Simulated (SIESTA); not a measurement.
FeSb2:

```
Sb Fe
1.0
     5.82300    0.00000    0.00000
     0.00000    6.52300    0.00000
     0.00000    0.00000    3.19400
Sb Fe
4 2
Direct
  0.31180 0.14370 0.50000
  0.68820 0.85630 0.50000
  0.81180 0.35630 0.00000
  0.18820 0.64370 0.00000
  0.50000 0.50000 0.50000
  0.00000 0.00000 0.00000
```

Base run:

| Item | Value |
| --- | --- |
| Program | SIESTA 5.4.2 |
| Functional | AM05 |
| Potentials or basis | PseudoDojo 0.4 standard (PBEsol files) |
| Basis | DZP (energy shift 0.003 Ry; two zetas on semicore shells) |
| Grid cutoff | 800 Ry |
| Energy shift | 0.003 Ry |
| k mesh | 5 × 4 × 8 |
| Occupations | fermi-dirac, width 0.05 eV |
| Spin | collinear spin, ferromagnetic start |
| Starting moments | [0.0, 0.0, 0.0, 0.0, 3.0, 3.0] μB |

Its results: band gap on the k mesh none (metal or under the smearing width); pressure -1.7 GPa; net moment 1.42 μB per cell; site moments Sb -0.11; Fe +0.93 μB; largest force 0.380 eV/Å.

**Question.** The run is repeated on the same cell with these changes: functional from AM05 to PBEsol. What comes out?

**Answer.** Band gap on the k mesh none (metal or under the smearing width); pressure -0.6 GPa; net moment 1.74 μB per cell; site moments Sb -0.14; Fe +1.14 μB; largest force 0.377 eV/Å.

Caveats: short orbitals over semicore shells can move pressures by several GPa; spin-orbit coupling is left out, which moves the levels of the heavy elements; the basis of atomic orbitals isn't converged, which shifts pressures, moduli and gaps; only a ferromagnetic start was run, and an antiferromagnetic order may lie lower in energy; the potentials were made for another functional, which shifts forces and pressure (some runs).

Wall time of the runs with 6 atoms in the input: AM05 band structure, 7.6 min on one thread of Intel Xeon 6975P-C (Granite Rapids); PBEsol band structure, 10 min on one thread of AMD EPYC 7R43 (Zen 3). Launch command: `siesta < FeSb2.fdf > FeSb2.out 2>&1`. The times give a sense of scale, and aren't a controlled comparison. The hosts were shared with other jobs, which can slow a run.
